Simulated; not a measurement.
Input and command of a calculation (plane waves; scalar-relativistic PAW potentials unless the input names others):

```yaml
crystal:
  lattice:
    - [1.759551317, 1.0158774265, 5.6229895443]
    - [-1.759551317, 1.0158774265, 5.6229895443]
    - [0.0, -2.031754853, 5.6229895443]
  atoms:
    - { symbol: Zn, position: [0.0, 0.0, 0.0] }
    - { symbol: Cl, position: [0.2519725757, 0.2519725757, 0.2519725757] }
    - { symbol: Cl, position: [0.7480274243, 0.7480274243, 0.7480274243] }
basis:
  ecutwfc: 420
kpoints:
  mp_grid: { grid: [9, 9, 9] }
hamiltonian:
  xc: pbe
  dispersion: d3bj
  hubbard: { sites: [{ species: Zn, l: f, u_eff: 30.0 }] }
scf:
  occupations: { method: gaussian, width: 0.02 }
  max_iter: 60
output:
  forces: true
  eigenvalues: true
  stress: true
```

```bash
dft run input.yaml --threads 1 --pin off --max-ram 2560MiB --backend cpu --events-out ev --progress --plain --runs-dir out
```

Problem. What will the program do with this input?

Solution. The program refuses it, because of a U on a shell that isn't there (hamiltonian.hubbard: not typed → {"sites": [{"species": "Zn", "l": "f", "u_eff": 30.0}]}). Without that key it is accepted.

Abridged log:
```
Error: inconsistent input (hamiltonian.hubbard.sites[].l, hamiltonian.hubbard.sites[].shell): the file of Zn doesn't list 4f, and it can't be added: PBE doesn't bind the shell 4f of the free atom, whose level lies at +1.11 eV. Type an atom or ion with it (hamiltonian.pseudopotentials.projection_atoms), take another file or name another shell
```